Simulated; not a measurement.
Crystal: CaS (Oldhamite).

```xyz
2
Lattice="0.0000 2.8430 2.8430 2.8430 0.0000 2.8430 2.8430 2.8430 0.0000" Properties=species:S:1:pos:R:3 pbc="T T T"
Ca    0.0000    0.0000    0.0000
S     2.8430    2.8430    2.8430
```

Base run:

| Item | Value |
| --- | --- |
| Program | unnamed code |
| Functional | r2SCAN |
| Potentials or basis | all-electron LAPW, scalar-relativistic |
| Cutoff | 167 eV (chosen from the basis error) |
| Basis error allowed | 0.001 eV/atom |
| k mesh | 8 × 8 × 8 |
| Occupations | fermi-dirac, width 0.05 eV |
| Spin | no spin polarisation |

Its results: band gap on the k mesh 2.79 eV, indirect (least direct gap 3.62 eV); pressure 0.3 GPa.

Task: The run is repeated on the same cell with these changes: functional from r2SCAN to PBEsol. What comes out?

Result: Band gap on the k mesh 2.23 eV, indirect (least direct gap 3.05 eV); pressure -1.6 GPa.

r2SCAN gives the wider gap, since meta-GGAs in the generalised Kohn-Sham scheme recover part of the derivative discontinuity.

Wall-clock times with 2 atoms in the input: PBEsol band structure, 5 s; r2SCAN band structure, 6.3 s. They ran on one thread of Arm Neoverse V2. The times give a sense of scale, and aren't a controlled comparison. The hosts were shared, so the times are rough. The program was a development build.
